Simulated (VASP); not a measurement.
Crystal: CaGe2.

```
Ge Ca
1.0
     1.98769    1.14759    5.24761
    -1.98769    1.14759    5.24761
     0.00000   -2.29518    5.24761
Ge Ca
2 1
Direct
  0.20148 0.20148 0.20148
  0.79852 0.79852 0.79852
  0.00000 0.00000 0.00000
```

The cell comes from a database or a generator and needn't be the stable form of this composition.

| Item | Value |
| --- | --- |
| Program | VASP 6.6.1 |
| Task | single point |
| Functional | PBE |
| Potentials or basis | VASP PAW PBE potentials, release 64 (Ge_d, Ca_sv) |
| Cutoff | 520 eV |
| k mesh | 8 × 8 × 8 |
| Occupations | fermi-dirac, width 0.05 eV |
| Spin | no spin polarisation |

On this cell: pressure 1.3 GPa; largest force 0.176 eV/Å; band gap on the k mesh none (metal or under the smearing width).

The same run follows on a disturbed copy (atoms moved at random, drawn with an rms of 0.05 Å):

```
Ge Ca
1.0
     1.98769    1.14759    5.24761
    -1.98769    1.14759    5.24761
     0.00000   -2.29518    5.24761
Ge Ca
2 1
Direct
  0.19974 0.21388 0.18977
  0.79765 0.80482 0.80045
  0.00175 0.00168 0.99989
```

Q: What does the disturbed cell give?

A: The energy (extrapolated to zero smearing) moves by +7.1 meV/atom; pressure 1.7 GPa; largest force 0.584 eV/Å; band gap on the k mesh none (metal or under the smearing width).

Forces on the atoms (eV/Å):
```
Ge   0.138 -0.293  0.486
Ge  -0.090  0.260 -0.484
Ca  -0.047  0.033 -0.002
```

Stress tensor (GPa, compression positive):
```
 2.04 -0.18  0.15
-0.18  1.13 -0.37
 0.15 -0.37  1.90
```

Run times: of two timed runs behind this (PBE single point; inputs of 3 atoms), the shorter took 4.1 min of wall time and the longer 14 min, on one MPI rank of Intel Xeon Platinum 8488C (Sapphire Rapids). Launch command: `mpirun -np 1 vasp_std > vasp.out`. The hosts were shared, so the times are rough.
